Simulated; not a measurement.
# LaNiC2 (Amm2): a series of runs

Runs on LaNiC2. Level: PBE. Tasks: single point.

Everything below comes from runs of the program. Logs are shortened: lines on timing, memory, paths and dates and some standing lists are left out, and cuts for length are marked.

## (1) The structure

It takes space group Amm2 (No. 38, orthorhombic). Conventional cell: a = 3.997 Å, b = 4.539 Å, c = 6.119 Å, α = 90.00°, β = 90.00°, γ = 90.00°. La (site symmetry mm2) is surrounded by 8 C at 2.80 to 2.83 Å and 6 Ni at 3.10 to 3.11 Å. Ni (site symmetry mm2) has 4 C at 1.97 to 2.02 Å as nearest neighbours. C (site symmetry m) is surrounded by 1 C at 1.36 Å.

The cell is a database's computed one.

## (2) Single point, PBE, collinear spin, ferromagnetic start

The input, input.yaml:

```yaml
crystal:
  lattice:
    - [3.99680262, 0.0, 0.0]
    - [0.0, 2.26940313, 3.0597332]
    - [0.0, -2.26940313, 3.0597332]
  atoms:
    - { symbol: La, position: [0.0, 0.00053969, 0.00053969] }
    - { symbol: Ni, position: [0.5, 0.61157844, 0.61157844], spin: 1.0 }
    - { symbol: C, position: [0.5, 0.15180245, 0.45107842] }
    - { symbol: C, position: [0.5, 0.45107842, 0.15180245] }
hamiltonian:
  xc: pbe
  pseudopotentials: { kind: paw }
magnetization:
  spin_polarized: true
kpoints:
  mp_grid: { grid: [7, 7, 7] }
scf:
  occupations: { method: gaussian, width: 0.027 }
output:
  forces: true
  stress: true
  eigenvalues: true
  write_density: true
  write_potential: true
  elf: true
  volumetric_format: npy
```

Potentials or basis: built-in PAW.

The run is started by

```console
$ dft run input.yaml --threads 2 --pin off --max-ram 5632MiB --backend cpu --events-out ev --progress --plain --runs-dir out
```

Output:

```text
Warning: RAYON_NUM_THREADS=2 ignored (pool sized by the plan → 2); use --threads N
Engine: dft, x86_64-unknown-linux-gnu
Pseudopotentials: kind: paw
Pseudopotential: La, paw, valence charge 11, recommended cutoff 420 eV (normal), La.paw
Pseudopotential: Ni, paw, valence charge 18, recommended cutoff 420 eV (normal), Ni.paw
Pseudopotential: C, paw, valence charge 4, recommended cutoff 420 eV (normal), C.paw
Functional definition: PBE
  parameter kappa = 0.804
  parameter beta = 0.06672455060314922
  exchange = pbe_x(kappa = kappa, mu = beta*pi^2/3)
  correlation = pbe_c(beta = beta)
Crystal: 4 atoms, lattice volume = 55.506 Å³
Basis set: ecut = 420 eV, 1109 PW (Γ), exchange–correlation on 54×54×54 points (8 copies of the dense FFT grid, shifted against one another)
Bands: 23, of which v1, the nominal top of the filled ones, is band 19 counted from 1 (18 counted from 0)
Symmetry: 4 space group operations
Space group: Amm2 (ITA 38), of the structure as read, at distance tolerance 3.8e-5 Å
Magnetic group: BNS 38.187 (UNI 285), of the structure as read, at distance tolerance 3.8e-5 Å
k-points: 64 of 343 (time reversal used)
Non-local potential: La, projectors of the file, l = 0: 3, l = 1: 2, l = 2: 2, l = 3: 3
Non-local potential: Ni, projectors of the file, l = 0: 3, l = 1: 2, l = 2: 3, l = 3: 1
Non-local potential: C, projectors of the file, l = 0: 2, l = 1: 2, l = 2: 1
PAW form: soft (Blöchl's): semilocal exchange-correlation on the pseudo side does not see the compensation charge
PAW one-centre angular grid: La, 590 points (default); XC on 64 Gauss nodes
PAW one-centre angular grid: Ni, 590 points (default); XC on 64 Gauss nodes
PAW one-centre angular grid: C, 110 points (default); XC on 64 Gauss nodes
Initial density: superposition of atomic densities (chi_scale 0.1, normalization cell, long waves kept (reshape's long-wave potential 0.00 eV rms))
Starting moments: Σ|m| = 1 μB on 1 of 4 sites
Initial wavefunctions: pseudopotential atomic-orbital guess
Functional: x = pbe(κ = 0.804, μ = 0.2195149727645171), c = pbe(β = 0.06672455060314922)
SCF iter   1: F=—  HF=-12594.780460 eV  |F-HF|=—  |Δ(HF+E_count)|=         —  Δρ=1.20e-1 (↑1.20e-1 ↓4.93e-2)  dr2=1.23e1  dr2_m=8.01e-1  M=0.271 μB ∫|m|=0.432 μB  β_m=0.30  ethr=3.10e-3  ⟨swp⟩=4.6  Hψ=11052  notcnv=0
Mixer restart at iter 1: flushing history
[... 19 lines left out ...]
SCF 1 converged in 18 iterations: F = -12592.716226 eV  dr2 = 4.96e-11
WARN: the starting moments were not kept: the SCF closed with an absolute magnetisation of 3.8e-5 μB, where they sum to 1 μB in size (1 site). That is at most 0.1 of that sum. Measured as dr2_m measures the in/out step, that magnetisation stands 2.5e-10 eV from none, at or under the dr2_threshold of 1.0e-7 eV: it is no larger than a step whose dr2_m would equal this threshold. The system may hold no moment; this SCF shows only that its start led to no more than that. To try another start: raise the starting moments (crystal.atoms[].spin, magnetization.per_species, magnetization.initial_magnetization, or on a non-collinear deck that types none of these the spinor_matrix: blocks that start its atoms; where the total moment is fixed, keep their sum and leave initial_magnetization as it is; typed ones take the place of any that the run laid by itself, positive ones on a crystal's lanthanoids without a Hubbard term where scf.initial_density.shell_occupations: [] is typed) or, if the notice of its spin-set hold's release reads "site moments contracting" or "site moments show no strong build", lengthen the hold (scf.mixing.spin_hold: { on: { confirm: 4 } }). Each may lead to a state that holds a moment. A second SCF, from the converged charge density, with the starting moments and any scf.initial_density.shell_occupations laid on it anew, would have followed, and was not run: the deck does not ask for one (magnetization.retry_lost_moments is false, the default). To let it run, set magnetization.retry_lost_moments: true and run the deck again, where that key's refused combinations let it; where memory then withholds it, that run's warning says so.
SCF converged after 18 iterations
Magnetization: -0.0000 μB (18.5000 up, 18.5000 down)
Absolute magnetization: 0.0000 μB (∫|ρ↑−ρ↓|, with the PAW one-centre terms)
Spin contamination: 0.0000 ħ² per cell (⟨S²⟩ above its minimum at these occupations)
Per-site moments (μB) at R_I (Å): [(-6.809441416985976e-6, 1.1554026693572625), (-8.037211816700674e-6, 0.8123968862961206), (-8.842700922585752e-7, 0.5603217040177236), (-8.842700922385102e-7, 0.5603217040177236)]
Free energy (F): -12592.716226 eV
Harris-Foulkes:  -12592.716226 eV  (|F-HF|=4.18e-11)
Internal energy: -12592.714726 eV  (E = F + TS)
E sigma→0 (E₀):  -12592.715476 eV
Entropy (-TS):   -0.001500 eV (-0.375 meV/atom)
Fermi energy:    13.821877 eV
--- Per-component energies (eV) ---
  E_band       = -346.549112
  E_kinetic    = 652.824859
  E_local      = -5275.692343  (includes V_loc(G=0)·N_el)
  E_nonlocal   = 783.138094
  E_hartree    = 2234.626826
  E_xc         = -321.415697
  E_vxc        = -377.582658  (∫ρ·V_xc dr)
  E_paw        = -7242.472673  (= ΣΔE_a)
  E_vpaw       = -598.491794  (= ΣTr[D̂ρ^β])
  E_aug_tail   = 0.000490  (compensation charges beyond the density's cutoff)
  E_ewald      = -3423.724282
  E_smearing   = -0.001500  (= −TS)
  E_closure    = -0.000000  (closes the sum)
  Σ components = -12592.716226   (vs F -12592.716226, Δ=0.00e0)
--- Forces (eV/Å), atoms counted from 1 ---
  atom   1  La     0.00000000     0.00000000    -0.00497966
  atom   2  Ni     0.00000000     0.00000000     0.02773780
  atom   3  C      0.00000000    -0.11322819    -0.01137898
  atom   4  C      0.00000000     0.11322819    -0.01137898
  max |Σ_I F_I| component: 1.82e-7 eV/Å
--- Stress (GPa, compression-positive) ---
        0.635196       0.000000       0.000000
        0.000000       2.592376       0.000000
        0.000000       0.000000       1.323557
  P = ⅓ Tr σ = 1.5170 GPa (15.170 kbar)
--- Band table (eV; the first three rows and the last of 128) ---
  k-point 0 ↑: bands = ["-90.0602", "-50.5739", "-50.5661", "-50.2302", "-18.6977", "-2.4580", "-2.3322", "-2.2349", "-1.4191", "5.9063", "7.5844", "8.8171", "9.9278", "10.5609", "11.2066", "11.5341", "12.1049", "12.7939", "14.1265", "14.2856", "14.6809", "15.7801", "16.1626"]
  k-point 1 ↑: bands = ["-90.0602", "-50.5740", "-50.5661", "-50.2301", "-18.6844", "-2.6552", "-2.4322", "-2.2118", "-1.1874", "5.7350", "7.6638", "9.0532", "9.6850", "10.7142", "11.2457", "11.5361", "11.7310", "12.5900", "14.1207", "14.6621", "14.7226", "15.8470", "16.1677"]
  k-point 2 ↑: bands = ["-90.0602", "-50.5740", "-50.5663", "-50.2301", "-18.6542", "-3.1393", "-2.3731", "-2.1980", "-0.8524", "5.3927", "7.9207", "9.1976", "9.3839", "10.9664", "11.0551", "11.2919", "11.6031", "12.4409", "14.0401", "14.6759", "15.3009", "15.9522", "16.1645"]
  k-point 63 ↓: bands = ["-90.0602", "-50.5742", "-50.5666", "-50.2302", "-18.5397", "-2.9627", "-2.8500", "-2.5913", "-1.1355", "5.5683", "7.2327", "8.9257", "9.3840", "10.5954", "11.1163", "11.6190", "11.7315", "12.2625", "13.7172", "15.4410", "15.9596", "16.0295", "16.0553"]
```

rho_z.tsv:

```text
# z_ang	rho[e/angstrom^3]	rho_spin[e/angstrom^3]
# format = dft-planar-average/11
# lattice	3.996802620	0.000000000	0.000000000
# lattice	0.000000000	2.269403130	3.059733200
# lattice	0.000000000	-2.269403130	3.059733200
# sites	4
# site	57	0.000000000	0.000000000	0.003302615
# site	28	1.998401310	0.000000000	3.742533715
# site	6	1.998401310	-0.679177823	1.844654614
# site	6	1.998401310	0.679177823	1.844654614
0.000000	5.441367e-1	-6.640715e-7
0.141092	5.681221e-1	-6.945695e-7
0.282184	5.784626e-1	-7.129167e-7
0.423276	5.696581e-1	-7.104312e-7
0.564368	5.420519e-1	-6.640445e-7
0.705460	5.009911e-1	-5.731880e-7
[... 19 lines left out ...]
3.527299	4.809258e-1	-5.929290e-7
3.668391	5.135214e-1	-6.260998e-7
```

It took 18 s on 2 threads of Intel Xeon Platinum 8259CL at 2.50GHz (Skylake/Cascade Lake), shared host; peak memory 0.55 GiB.

Results:

- Free energy: -12592.7162 eV
- Pressure: 1.5 GPa
- Largest force: 0.114 eV/Å
- Band gap on the k mesh: none (metal or under the smearing width)
- Net moment: 0.00 μB per cell
- Absolute moment: 0.00 μB per cell

Forces on the atoms (eV/Å):
```
La   0.000  0.000 -0.005
Ni   0.000  0.000  0.028
C    0.000 -0.113 -0.011
C    0.000  0.113 -0.011
```

Stress tensor (GPa, compression positive):
```
0.64 0.00 0.00
0.00 2.59 0.00
0.00 0.00 1.32
```

Levels at points of the mesh, in eV from the Fermi level:
Spin up:
```csv
k point,band 14,band 15,band 16,band 17,band 18,band 19,band 20,band 21,band 22,band 23
"(0.00, 0.00, 0.00)",-3.26,-2.62,-2.29,-1.72,-1.03,0.30,0.46,0.86,1.96,2.34
```
Spin down:
```csv
k point,band 15,band 16,band 17,band 18,band 19,band 20,band 21,band 22
"(0.00, 0.00, 0.00)",-2.62,-2.29,-1.72,-1.03,0.30,0.46,0.86,1.96
```

Caveat: the starting moments weren't kept. Spin-orbit coupling is left out, which matters for the levels of La.

## (3) Single point, PBE, collinear spin, ferromagnetic start

Edit input.yaml of step 2 so:

```diff
@@ -18,3 +18,3 @@
 scf:
-  occupations: { method: gaussian, width: 0.027 }
+  occupations: { method: gaussian, width: 0.028 }
 output:
```

Potentials or basis: built-in PAW.

The run is started by

```console
$ dft run input.yaml --threads 2 --pin off --max-ram 5632MiB --backend cpu --events-out ev --progress --plain --runs-dir out
```

It took 18 s on 2 threads of Intel Xeon Platinum 8259CL at 2.50GHz (Skylake/Cascade Lake), shared host; peak memory 0.55 GiB.

Results (log left out):

| Item | Value |
| --- | --- |
| Free energy | -12592.7163 eV |
| Pressure | 1.5 GPa |
| Largest force | 0.114 eV/Å |
| Band gap on the k mesh | none (metal or under the smearing width) |
| Net moment | 0.00 μB per cell |
| Absolute moment | 0.00 μB per cell |

Forces in eV/Å, atoms in the order of the input:
```
La   0.000  0.000 -0.005
Ni   0.000  0.000  0.028
C    0.000 -0.113 -0.011
C    0.000  0.113 -0.011
```

Stress tensor (GPa, compression positive):
```
0.63 0.00 0.00
0.00 2.59 0.00
0.00 0.00 1.32
```

Levels at points of the mesh, in eV from the Fermi level:
Spin up:
| k point | band 15 | band 16 | band 17 | band 18 | band 19 | band 20 | band 21 | band 22 |
| --- | --- | --- | --- | --- | --- | --- | --- | --- |
| (0.00, 0.00, 0.00) | -2.61 | -2.29 | -1.72 | -1.03 | 0.30 | 0.46 | 0.86 | 1.96 |
Spin down:
| k point | band 15 | band 16 | band 17 | band 18 | band 19 | band 20 | band 21 | band 22 |
| --- | --- | --- | --- | --- | --- | --- | --- | --- |
| (0.00, 0.00, 0.00) | -2.61 | -2.29 | -1.72 | -1.03 | 0.30 | 0.46 | 0.86 | 1.96 |

Caveat: the starting moments weren't kept. Spin-orbit coupling is left out, which matters for the levels of La.

(Part 1 of 3 ends here.)
